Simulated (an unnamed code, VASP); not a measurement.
# Cross-check of BaTiO3 (Barioperovskite) between VASP and the unnamed code, part 2 of 2

One calculation is typed for both programs; each brings its own data sets. How far apart do they land? The cell is taken from a series of runs on this material, whose earlier steps may have relaxed, scaled, displaced or heated it; both programs get it as it stands.

VASP 6.6.1 and the unnamed code.

So far: Set-up; VASP: single point, HSE06 with D3(BJ).

**3. The unnamed code: single point, HSE06 with D3(BJ)**

Level of this step: the unnamed code beside VASP: Kohn-Sham DFT, plane waves, HSE06 with D3(BJ) (unnamed code).

Unnamed-code runs on PAW files that the input asks for by source.

The same cell, functional and mesh now go to the unnamed code, which takes its cutoff from its data sets.

Contents of input.yaml:

```yaml
crystal:
  lattice:
    - [3.9616987028, 0.0, 0.0]
    - [0.0, 2.8396615203, 2.8513716473]
    - [0.0, -2.8396615203, 2.8513716473]
  atoms:
    - { symbol: Ba, position: [0.0, 0.0067994234, 0.0067994234] }
    - { symbol: Ti, position: [0.5, 0.5209446449, 0.5209446449] }
    - { symbol: O, position: [0.0, 0.491748489, 0.491748489] }
    - { symbol: O, position: [0.5, 0.4941186891, 0.9832687536] }
    - { symbol: O, position: [0.5, 0.9832687536, 0.4941186891] }
kpoints:
  mp_grid: { grid: [4, 4, 4] }
hamiltonian:
  xc: hse06
  pseudopotentials: { kind: paw, source: dft }
  dispersion: d3bj
scf:
  occupations: { method: fixed }
  n_extra_bands: 5
  lower_state_search: "off"
  convergence: { dr2_threshold: 1.0e-09 }
output:
  eigenvalues: true
```

Started as:

```
$ dft run input.yaml --threads 16 --pin off --max-ram 73728MiB --backend cpu --events-out ev --progress --plain --runs-dir out
```

Numbers of over 12 decimals in the logs are rounded to 6 here.

What it wrote:

```text
scf.n_extra_bands = 5 over 20 filled bands (N_el = 40.0): the run solves 25 bands
Engine: dft, aarch64-unknown-linux-gnu
Pseudopotentials: kind: paw
Pseudopotential: Ba, paw, valence charge 10, recommended cutoff 300 eV (normal), Ba.paw
Pseudopotential: Ti, paw, valence charge 12, recommended cutoff 740 eV (normal), Ti.paw
Pseudopotential: O, paw, valence charge 6, recommended cutoff 930 eV (normal), O.paw
Functional definition: HSE06
  parameter a = 0.25
  parameter omega = 0.11/bohr
  exchange = pbe_x - a*pbe_x_sr(omega) + a*exact_x_sr(omega)
  correlation = pbe_c
davidson cushion auto → on  (no smearing: the cushion is to keep the highest requested band from converging to the state above it; pin scf.eigensolver.cushion to override)
Crystal: 5 atoms, lattice volume = 64.155 Å³
Basis set: ecut = 930 eV, 4091 PW (Γ)
Bands: 25, of which v1, the nominal top of the filled ones, is band 20 counted from 1 (19 counted from 0)
Symmetry: 4 space group operations
Space group: Amm2 (ITA 38), of the structure as read, at distance tolerance 4.0e-5 Å
k-points: 21 of 64 (time reversal used)
Non-local potential: Ba, projectors of the file, l = 0: 3, l = 1: 2, l = 2: 2, l = 3: 2
Non-local potential: Ti, projectors of the file, l = 0: 2, l = 1: 2, l = 2: 2, l = 3: 1
Non-local potential: O, projectors of the file, l = 0: 2, l = 1: 2, l = 2: 1
PAW form: soft (Blöchl's): semilocal exchange-correlation on the pseudo side does not see the compensation charge
PAW frozen core: Ba, regenerated for the run's functional, and the local potential with it (the file was generated under x = pbe(κ = 0.804, μ = 0.219515), c = pbe(β = 0.066725))
PAW frozen core: Ti, regenerated for the run's functional, and the local potential with it (the file was generated under x = pbe(κ = 0.804, μ = 0.219515), c = pbe(β = 0.066725))
PAW frozen core: O, regenerated for the run's functional, and the local potential with it (the file was generated under x = pbe(κ = 0.804, μ = 0.219515), c = pbe(β = 0.066725))
PAW one-centre angular grid: Ba, 194 points (default); XC on 64 Gauss nodes
PAW one-centre angular grid: Ti, 590 points (default); XC on 64 Gauss nodes
PAW one-centre angular grid: O, 110 points (default); XC on 64 Gauss nodes
Initial density: superposition of atomic densities (chi_scale 0.1, normalization cell, long waves kept (reshape's long-wave potential 0.00 eV rms))
Initial wavefunctions: pseudopotential atomic-orbital guess
Functional: x = pbe(κ = 0.804, μ = 0.219515), c = pbe(β = 0.066725), warm-up for x = pbe(κ = 0.804, μ = 0.219515) + 0.25 (exact − pbe) at short range (hse, ω = 0.207870 Å⁻¹), c = pbe(β = 0.066725); HSE06 as pw.x's `hse` composes it (authors' and Libxc's form: `xc: wpbeh`)
SCF iter   1: F=—  HF=-10148.236680 eV  |F-HF|=—  |Δ(HF+E_count)|=         —  Δρ=9.19e-2  dr2=7.09e0  ethr=1.00e-1  ⟨swp⟩=5.8  Hψ=1657  notcnv=0
preconditioner: auto → none  [insulator: Δε(μ)=4.270 eV  Ē_g=13.994 eV  n_scr=18 (ndim 8)  ℏωp=26.2 eV  f_vac=0.002]
SCF iter   2: F=—  HF=-10148.389791 eV  |F-HF|=—  |Δ(HF+E_count)|=   1.53e-1  Δρ=1.60e-1  dr2=1.76e1  ethr=1.77e-2  ⟨swp⟩=4.1  Hψ=1617  notcnv=0  recentre
SCF iter   3: F=—  HF=-10146.804057 eV  |F-HF|=—  |Δ(HF+E_count)|=    1.59e0  Δρ=5.01e-2  dr2=1.97e0  ethr=1.77e-2  ⟨swp⟩=3.2  Hψ=1321  notcnv=0
iter 4 solved again at ethr=3.23e-4 eV; its pass at ethr=4.92e-3 eV (dr2=1.29e-1 eV) is discarded
SCF iter   4: F=—  HF=-10146.426896 eV  |F-HF|=—  |Δ(HF+E_count)|=   3.77e-1  Δρ=1.39e-2  dr2=1.36e-1  ethr=3.23e-4  ⟨swp⟩=3.0  Hψ=2484  notcnv=0  defer=1
SCF iter   5: F=—  HF=-10146.410579 eV  |F-HF|=—  |Δ(HF+E_count)|=   1.63e-2  Δρ=7.67e-3  dr2=3.92e-2  ethr=3.23e-4  ⟨swp⟩=3.5  Hψ=1315  notcnv=0  defer=1
SCF iter   6: F=—  HF=-10146.405919 eV  |F-HF|=—  |Δ(HF+E_count)|=   4.66e-3  Δρ=3.66e-3  dr2=1.28e-2  ethr=9.79e-5  ⟨swp⟩=3.0  Hψ=1210  notcnv=0
SCF iter   7: F=-10146.403563 eV  HF=-10146.403559 eV  |F-HF|=3.91e-6  |Δ(HF+E_count)|=   2.36e-3  Δρ=5.96e-4  dr2=7.92e-5  ethr=3.21e-5  ⟨swp⟩=3.3  Hψ=1267  notcnv=0
SCF 1 stopped early in 7 iterations: F = -10146.403563 eV  dr2 = 7.92e-5
  greatest PAW one-centre occupation: 0.931 electrons in one spin orbital (limit 2), on the Ti atom at site 1 (counted from 0), in its partial waves of l = 0
Initial density: handed on by an earlier stage of this run
Initial wavefunctions: those handed on with the density
Functional: x = pbe(κ = 0.804, μ = 0.219515) + 0.25 (exact − pbe) at short range (hse, ω = 0.207870 Å⁻¹), c = pbe(β = 0.066725); HSE06 as pw.x's `hse` composes it (authors' and Libxc's form: `xc: wpbeh`)
Exchange kernel: α = 0.2500, screened, ω = 0.2079 Å⁻¹, Wigner–Seitz truncation, v(0) = 1034.8724 eV·Å³, q-mesh 4×4×4, nearest image of the exchange supercell L = 15.85 Å, pair-density grid 27×27×27, without the augmentation charges, whose exchange is taken in its separable form by FFT convolution over the k-point mesh (sized by the pseudopotential files, 40×45×45 at the most), smooth part of the exact exchange by density-matrix convolution
Frozen-core exchange: fock
SCF iter   1: F=—  HF=-10150.574567 eV  |F-HF|=—  |Δ(HF+E_count)|=         —  Δρ=2.88e-2  dr2=8.02e-1  ethr=1.98e-6  ⟨swp⟩=8.6  Hψ=3243  notcnv=0
preconditioner: auto → none  [insulator: Δε(μ)=4.451 eV  Ē_g=14.995 eV  n_scr=18 (ndim 8)  ℏωp=26.2 eV  f_vac=0.002]
SCF iter   2: F=—  HF=-10150.408584 eV  |F-HF|=—  |Δ(HF+E_count)|=   1.66e-1  Δρ=1.18e-2  dr2=1.35e-1  ethr=1.98e-6  ⟨swp⟩=6.6  Hψ=2416  notcnv=0
[...]
SCF iter   6: F=—  HF=-10150.402312 eV  |F-HF|=—  |Δ(HF+E_count)|=   6.98e-4  Δρ=6.54e-4  dr2=2.61e-4  ethr=3.40e-7  ⟨swp⟩=4.0  Hψ=1633  notcnv=0
SCF iter   7: F=—  HF=-10150.402282 eV  |F-HF|=—  |Δ(HF+E_count)|=   3.09e-5  Δρ=3.45e-4  dr2=1.33e-4  ethr=3.40e-7  ⟨swp⟩=3.0  Hψ=1477  notcnv=0
SCF iter   8: F=-10150.402249 eV  HF=-10150.402249 eV  |F-HF|=4.32e-7  |Δ(HF+E_count)|=   3.22e-5  Δρ=3.20e-5  dr2=1.30e-5  ethr=3.02e-7  ⟨swp⟩=3.0  Hψ=1261  notcnv=0
SCF 2 stopped early in 8 iterations: F = -10150.402249 eV  dr2 = 1.30e-5
  greatest PAW one-centre occupation: 0.934 electrons in one spin orbital (limit 2), on the Ti atom at site 1 (counted from 0), in its partial waves of l = 0
hybrid outer 1: dexx = +2.931e-2 eV, tail = 2.33e-5 eV
Exchange kernel: α = 0.2500, screened, ω = 0.2079 Å⁻¹, Wigner–Seitz truncation, v(0) = 1034.8724 eV·Å³, q-mesh 4×4×4, nearest image of the exchange supercell L = 15.85 Å, pair-density grid 27×27×27, without the augmentation charges, whose exchange is taken in its separable form by FFT convolution over the k-point mesh (sized by the pseudopotential files, 40×45×45 at the most), smooth part of the exact exchange by density-matrix convolution
Frozen-core exchange: fock
SCF iter   1: F=—  HF=-10150.401775 eV  |F-HF|=—  |Δ(HF+E_count)|=         —  Δρ=8.82e-5  dr2=3.70e-6  ethr=2.91e-7  ⟨swp⟩=3.1  Hψ=1249  notcnv=0
preconditioner: auto → none  [insulator: Δε(μ)=3.646 eV  Ē_g=14.254 eV  n_scr=18 (ndim 8)  ℏωp=26.2 eV  f_vac=0.002]
iter 2 solved again at ethr=4.07e-10 eV; its pass at ethr=8.79e-9 eV (dr2=1.63e-7 eV) is discarded
SCF iter   2: F=—  HF=-10150.401775 eV  |F-HF|=—  |Δ(HF+E_count)|=   2.51e-7  Δρ=3.68e-5  dr2=2.56e-7  ethr=4.07e-10  ⟨swp⟩=3.7  Hψ=2841  notcnv=0
SCF iter   3: F=—  HF=-10150.401775 eV  |F-HF|=—  |Δ(HF+E_count)|=   6.61e-7  Δρ=1.77e-5  dr2=1.25e-7  ethr=4.07e-10  ⟨swp⟩=4.6  Hψ=1521  notcnv=0  defer=4
SCF iter   4: F=—  HF=-10150.401775 eV  |F-HF|=—  |Δ(HF+E_count)|=   3.00e-8  Δρ=2.41e-6  dr2=4.34e-9  ethr=2.96e-10  ⟨swp⟩=3.0  Hψ=1244  notcnv=0
SCF iter   5: F=—  HF=-10150.401775 eV  |F-HF|=—  |Δ(HF+E_count)|=   2.22e-8  Δρ=3.20e-6  dr2=4.33e-9  ethr=1.98e-12  ⟨swp⟩=5.9  Hψ=2131  notcnv=0  defer=6
SCF iter   6: F=-10150.401775 eV  HF=-10150.401775 eV  |F-HF|=1.82e-11  |Δ(HF+E_count)|=   1.06e-9  Δρ=4.10e-7  dr2=1.75e-10  ethr=1.98e-12  ⟨swp⟩=4.1  Hψ=1596  notcnv=0  defer=2
SCF 3 converged in 6 iterations: F = -10150.401775 eV  dr2 = 1.75e-10
hybrid outer 2: dexx = +8.434e-7 eV, tail = 3.12e-9 eV, Δε = 1.94e-3 eV (about 2.47e-5 eV left of the loop's levels)
the search or the solves at the SCF's close seem to have found levels that the self-consistency loop had missed (the run counts 1). By its estimate they hold under 1e-12 electrons; where the run keeps them, the occupations were computed again with them
hybrid SCF converged: 2 outer / 14 inner (+7 warm-up), last move |dexx| = 8.43e-7 eV, tail = 3.12e-9 eV
Stability not checked: this state was not tested for a lower state beside it, because the functional holds exact exchange (a hybrid, or Hartree-Fock), whose exchange loop this test does not read (fock_operator; see scf.lower_state_search)
Free energy (F): -10150.401775 eV
Frozen-core exchange: fock
Harris-Foulkes:  -10150.401775 eV  (|F-HF|=1.82e-11)
Internal energy: -10150.401775 eV  (E = F + TS)
E sigma→0 (E₀):  -10150.401775 eV
Fermi energy:    9.296125 eV
--- Per-component energies (eV) ---
  E_band       = -221.768622
  E_kinetic    = 1424.872709
  E_local      = -2994.490423  (includes V_loc(G=0)·N_el)
  E_nonlocal   = 635.461378
  E_hartree    = 836.096289
  E_xc         = -655.705357
  E_vxc        = -619.336792  (∫ρ·V_xc dr)
  E_exx        = -117.156449  (= α·E_x^exact, valence–valence)
  E_paw        = -6465.864114  (= ΣΔE_a)
  E_vpaw       = -106.155023  (= ΣTr[D̂ρ^β])
  E_aug_tail   = -0.000007  (compensation charges beyond the density's cutoff)
  E_ewald      = -2811.404989
  E_disp       = -1.807878  (pairwise vdW)
  E_core_change = -0.402934  (= ΣΔE_core)
  E_smearing   = -0.000000  (= −TS)
  E_closure    = -0.000000  (closes the sum)
  Σ components = -10150.401775   (vs F -10150.401775, Δ=1.82e-12)
--- Band table (eV; the first three rows and the last of 21) ---
  k-point 0: bands = [... 16 lower, 8.0570, 8.8621, 8.8715, 8.9335, 12.9436, 13.1257, 13.2073, 15.1295, ... 1 higher]
  k-point 1: bands = [... 16 lower, 7.7204, 8.0209, 8.5945, 8.7125, 13.0870, 13.8861, 13.9015, 15.1409, ... 1 higher]
  k-point 2: bands = [... 16 lower, 7.3426, 7.5152, 8.3514, 8.4877, 13.1609, 14.6860, 14.7032, 15.1196, ... 1 higher]
  k-point 20: bands = [... 16 lower, 6.8237, 9.1308, 9.2770, 9.2961, 15.3586, 15.3861, 15.5082, 17.4963, ... 1 higher]
```

It took 16 s on 16 threads of Arm Neoverse V2, shared host; peak memory 6.5 GiB.

Reading the cycles: dr2 is the Hartree energy of the density residual (eV), the measure of convergence; HF is the Harris–Foulkes estimate of the energy, which meets the free energy F at convergence.

**4. Differences**

Known differences besides the potentials themselves: exact exchange at q = 0 is treated differently, which shows on coarse meshes; VASP keeps PBE cores, the unnamed code makes them for the functional; fixed occupations in the unnamed code, narrow Gaussian smearing in VASP; the cutoff is 930 eV in the unnamed code and 520 eV in VASP; VASP takes a coarser grid for exact exchange (PRECFOCK = Fast). Total energies have different zeros and are not compared.

Compared:

| quantity | unnamed code | VASP | difference |
| --- | --- | --- | --- |
| gap on the k mesh (eV) | 3.647 | 3.598 | +0.049 |

A gap on the mesh is an upper bound, since the band edges may lie between its points.

**5. Summary of results**

```
difference in gap on the k mesh (single point, HSE06 with D3(BJ)) : 0.049 eV
```

In words: The difference in gap on the k mesh is 0.049 eV (single point, HSE06 with D3(BJ)), within the 0.08 eV picked in this series as the mark of a large difference. Such differences can come from data sets, numerical settings and the points named under the comparisons, not from the functional's error against experiment.

[Lines on the potential files, build, host, timing and source positions are cut from VASP's logs without a mark.]

[Logs are printed without paths, hosts, clocks, repeated set-up lines and the standing remarks that a program may print on its own settings, such as how far it seeks lower states.]

[Hosts, paths, dates, database ids (printed as entryN), source tags and the programs' standing remarks are cut or masked in the printed files.]

[VASP runs that did not converge can be left out without a line of their own.]
